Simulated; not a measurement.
TlPd3: convergence with smearing width

Input of the first run (smearing width 0.3 eV); the others differ in this setting and in those tied to it:

File input.yaml:

```yaml
crystal:
  lattice:
    - [-2.0903608308, 2.0903608308, 3.7961551193]
    - [2.0903608308, -2.0903608308, 3.7961551193]
    - [2.0903608308, 2.0903608308, -3.7961551193]
  atoms:
    - { symbol: Tl, position: [0.0, 0.0, 0.0] }
    - { symbol: Pd, position: [0.25, 0.75, 0.5] }
    - { symbol: Pd, position: [0.75, 0.25, 0.5] }
    - { symbol: Pd, position: [0.5, 0.5, 0.0] }
hamiltonian:
  xc: pbesol
  pseudopotentials: { kind: paw, level: accurate }
kpoints:
  mp_grid: { grid: [8, 8, 8] }
scf:
  occupations: { method: cold, width: 0.3 }
output:
  forces: true
  stress: true
  eigenvalues: true
```

Potentials or basis: built-in PAW earlier set.

Run with:

```sh
$ dft run input.yaml --threads 2 --pin off --max-ram 5632MiB --backend cpu --events-out ev --progress --plain --runs-dir out
```

The cell comes from a database or a generator and needn't be the stable form of this composition.

Hardware: 2 threads of Arm Neoverse N1 (shared host).

```tsv
smearing width	energy less the tightest run, at zero smearing (meV/atom)	pressure (GPa)	SCF cycles	CPU time (s)	peak memory (GiB)
0.3 eV	2.35	-4.74	10	37	0.59
0.2 eV	-0.29	-4.67	10	37	0.59
0.15 eV	0.01	-4.64	10	37	0.59
0.1 eV	0.00	-4.62	10	37	0.59
0.05 eV	-0.05	-4.61	10	37	0.59
0.025 eV	-0.02	-4.61	10	38	0.59
0.01 eV	0.00	-4.61	10	36	0.59
0.005 eV	0.00	-4.61	10	37	0.59
```

Against the tightest run, the energy stays within 1 meV/atom from 0.2 eV on; the pressure stays within 0.1 GPa from 0.2 eV on. Narrower smearing needs a denser k mesh, so at a fixed mesh the narrowest width isn't the most accurate. The tightest run that finished is the yardstick and may itself not be fully converged.

Caveat, for the tightest run too: the PAW data sets come from PBE, with cores solved anew for the run's functional, which leaves a small shift of forces and pressure. Spin-orbit coupling is left out, which matters for the levels of Tl.
